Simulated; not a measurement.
## RbYS2, a database entry at a rescaled volume

```xyz
4
Lattice="4.0804 0.0000 0.0000 -2.0402 3.5338 0.0000 -2.0402 1.1779 7.6767" Properties=species:S:1:pos:R:3 pbc="T T T"
Y     0.0000    2.3558    3.8383
Rb    0.0000    0.0000    0.0000
S    -2.0402    3.5338    5.3176
S     2.0402    1.1779    2.3590
```

Single point with r2SCAN, no spin polarisation. Cutoff 500 eV, PAW datasets, 7×7×7 Γ-centred k mesh, fermi-dirac filling (width 0.1 eV).

**Electronic structure.** The gap is 2.74 eV, indirect (the least direct gap found is 3.39 eV). A semilocal functional usually gives too small a gap.
**Forces.** The largest is on S3 (and as large on other atoms): 0.06 eV/Å, components (0.00, 0.00, -0.06). It makes 58° with the line to a nearest neighbour, Y1 at 2.78 Å.
**Stress.** The pressure is -0.5 GPa (compression positive), so with the atoms held at these fractions the cell would first shrink.
**Charges.** Bader charges in e: Rb +0.80, Y +2.05, S -1.43. In the mean Y gives up most and S takes most.
**Contacts.** Y–S at 2.78 Å: least valence density 0.27 e/Å³ and ELF 0.20 there. Rb–S at 3.33 Å: least valence density 0.08 e/Å³ and ELF 0.05 there, a closed-shell (ionic or weak) contact. Both are smooth PAW fields, read partly inside the augmentation spheres.
**Band edges.** Within 0.7 eV of the edges, the states project mainly on S p (94 %) below the gap and on Y d (73 %) above it.

Origin: a database entry at a rescaled volume.

Run time: the run behind this (4 atoms in its input) needed 50 s (wall time) on one thread (processor not recorded). The program was a development build.
